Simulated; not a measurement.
# Calculated 35Cl NMR of the central transition for Li2ZnCl4

Cell: a Materials Project structure (computed, not necessarily an observed phase).

Space group Fd-3m:1 (No. 227); a = 10.2849 Å.

| site | Wyckoff | site symmetry | x | y | z |
| --- | --- | --- | --- | --- | --- |
| Li | 16c | .-3m | 0.3750 | 0.3750 | 0.1250 |
| Zn | 8b | -43m | 0.0000 | 0.0000 | 0.5000 |
| Cl | 32e | .3m | 0.3783 | 0.6217 | 0.1217 |

One atom of each set is listed; the run and its k-mesh use a cell of 14 atoms with edges of 7.27, 7.27, 7.27 Å.

Method: Kohn–Sham DFT, PBE, plane waves and PAW, scalar-relativistic, 420 eV cutoff, Γ-centred 5×5×5 k-points, Fermi–Dirac smearing 0.02 eV.

35Cl has I = 3/2 and Q = -81.12 mb (Pyykkö 2018); at 35.2 T its Larmor frequency is ν₀ = 147.0 MHz. Only the quadrupole interaction is simulated: positions count from each site's isotropic chemical shift, and shift anisotropy, dipolar and J coupling are left out.

Question: Give C_Q, η, the quadrupolar product P_Q = |C_Q|(1 + η²/3)^½, the second-order isotropic shift and the breadth of the pattern (static powder) for each Cl site.

Answer: 

```tsv
site	first shell	C_Q (MHz)	η	P_Q (MHz)	δ_QIS (ppm)	breadth (kHz)
Cl	1 Zn at 2.29 Å, 3 Li at 2.54 Å	-24.4	0.00	24.4	-688	527
```

δ_QIS = −(ν_Q²/30ν₀²)[I(I+1) − 3/4](1 + η²/3) × 10⁶ ppm with ν_Q = 3|C_Q|/[2I(2I−1)]; it falls as 1/B₀² in ppm, and the breadth as 1/B₀ in kHz.

An axis of threefold or higher order runs through Cl, so V_zz lies along it and η is zero.

Cost: the run behind this (14 atoms in its input) took 15 s on one thread of Arm Neoverse V2. Launch command: `dft run input.yaml --threads 1 --pin off --max-ram 2560MiB --backend cpu --events-out ev --progress --plain --runs-dir out`. The host was shared with other jobs. The program was a development build.
